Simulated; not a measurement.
# How ZnO makes room for isovalent impurities on Zn

Calculated with a plane-wave PAW code (scalar-relativistic, PAW set soft_2), PBE, not measured. One Zn atom in a supercell of 36 atoms is replaced by an element of the same valence, at the host's cell, and the atoms relax from the perfect sites. The crystal:

```
Zn O
1.0
     3.27939    0.00000    0.00000
    -1.63969    2.84003    0.00000
     0.00000    0.00000    5.29318
Zn O
2 2
Direct
  0.66667 0.33333 0.50060
  0.33333 0.66667 0.00060
  0.66667 0.33333 0.87971
  0.33333 0.66667 0.37971
```

r is the ionic radius for 6-fold coordination (Shannon 1976; Zn: 0.74 Å), d the mean distance to the 4 O around the site (2.00 Å in the host), and E the energy that the cell gains by relaxing. Runs that failed or are kept aside for tests aren't shown.

```csv
impurity,r (Å),d (Å),E (eV)
Be,0.45,1.74,1.32
Mg,0.72,1.99,0.01
Cd,0.95,?,?
Hg,1.02,2.24,1.80
Ba,1.35,2.43,6.09
```

Task: What bond length does the trend give for Cd, and what did the calculation find?

Result: A straight line d = a + b r through the 4 complete rows: the means are r = 0.885 and d = 2.100 Å; the sum of (r − mean)² is 0.4509 and that of (r − mean)(d − mean) is 0.3471, so b = 0.77 and a = 1.42 Å. The rows lie within 0.04 Å of it. For Cd the line gives 2.15 Å; the calculation gave 2.18 Å. At the radius of Zn itself the line gives 1.99 Å, against 2.00 Å in the host. The bonds take up about 77 % of the difference in radius; the lattice around the impurity holds them back.

Task: Does the gain follow the square of the size difference?

Result: An elastic picture has E grow as (r − r(Zn))². The best factor is 16.6 eV/Å², which follows the rows (R² = 0.99; worst Hg, 1.30 against 1.80 eV) and gives 0.73 eV for Cd; the calculation gave 0.97 eV.

Caveats: atoms kept the symmetry of the start, so a distorted state could lie lower; small supercell, so strains of neighbouring images add up.

Cost: 8 of the runs behind this (inputs of 4 to 36 atoms) needed 1.8 to 46 s of wall time each (median 24 s), on 8 threads of Arm Neoverse V1. For example: PBE single point (36 atoms), 5 s; PBE cell relaxation (4 atoms), 7 s; PBE relaxation (5 runs, 36 atoms), 18 to 46 s each. Launch command: `dft run input.yaml --threads 8 --pin off --max-ram 16384MiB --backend cpu --events-out ev --progress --plain --runs-dir out`. This isn't a like-for-like benchmark. The machines were shared, so the times are rough. The program was a development build.
